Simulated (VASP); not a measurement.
A run of VASP 6.6.1:

File INCAR:

```
  PREC = Accurate
  ENCUT = 450
  EDIFF = 1E-6
  ISMEAR = 0
  SIGMA = 0.02
  LREAL = F
  LASPH = T
  NELM = 100
  ALGO = Normal
  ISIF = 2
  LWAVE = F
  LCHARG = F
  GGA = PE
```

Contents of KPOINTS:

```
regular mesh
0
Gamma
  5 5 3
```

POSCAR

```
Nb2N
1.0
    3.1574200603      0.0000000000      0.0000000000
   -1.5787100301      2.7344059826      0.0000000000
    0.0000000000      0.0000000000      4.8566930000
Nb N
2 1
Direct
    0.3333333333      0.6666666667      0.7475800000
    0.6666666667      0.3333333333      0.2524200000
    0.0000000000      0.0000000000      0.5000000000
```

Potentials or basis: VASP PAW PBE potentials, release 64 (Nb_sv_GW, N_GW).

Launch:

```sh
$ cat potpaw_PBE.64/Nb_sv_GW/POTCAR potpaw_PBE.64/N_GW/POTCAR > POTCAR
$ mpirun -np 1 vasp_std > vasp.out
```

Hardware: 1 thread of Intel(R) Xeon(R) Platinum 8259CL CPU @ 2.50GHz (Skylake/Cascade Lake), on a shared host.

Q: How long does it take, and how much memory?

A: Run time: 19 s on 1 thread of Intel(R) Xeon(R) Platinum 8259CL CPU @ 2.50GHz (Skylake/Cascade Lake), on a shared host, peak memory 0.16 GiB. Counts: scf iterations 17, k points 12.
